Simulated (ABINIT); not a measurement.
Here is an ABINIT 10.8.3 (patched build) calculation.

run.abi

```
pp_dirpath "./"
pseudos "Ca.GGA_PBE-JTH.xml, Si.GGA_PBE-JTH.xml"

acell 3*1.0 Angstrom
rprim
     1.9191307342     1.1080106460     5.2785132902
    -1.9191307342     1.1080106460     5.2785132902
     0.0000000000    -2.2160212920     5.2785132902
ntypat 2
znucl 20 14
natom 3
typat 1 2 2
xred
     0.0000000000     0.0000000000     0.0000000000
     0.1968395500     0.1968395500     0.1968395500
     0.8031604500     0.8031604500     0.8031604500

ecut 17.0
pawecutdg 34.0

kptopt 1
ngkpt 10 10 10
nshiftk 1
shiftk 0.0 0.0 0.0

ixc -116133

nband 13
occopt 3
tsmear 0.00183747

nstep 100
tolvrs 1.0e-9

iomode 3
prtwf 0
prteig 0
prtebands 0
enunit 2
prtden 1
prtvha 1
prtvclmb 1
prtpot 1
```

Potentials or basis: JTH PAW PBE v2.0.

Run with:

```sh
$ abinit run.abi > log 2>&1
```

Problem. What does it give for the band gap on the k mesh?

Solution. None (metal or under the smearing width).

Problem. Predict the largest force.

Solution. 0.077 eV/Å.

Forces on the atoms (eV/Å):
```
Ca   0.000  0.000  0.000
Si   0.000  0.000  0.077
Si   0.000  0.000 -0.077
```

Caveat: the PAW data sets were made with another functional, which shifts forces and pressure a little.

Time and hardware: the PBEsol single point behind this (3 atoms in its input) took 2.9 min of wall time on one thread of Arm Neoverse V2. The host was shared, so the time is rough.
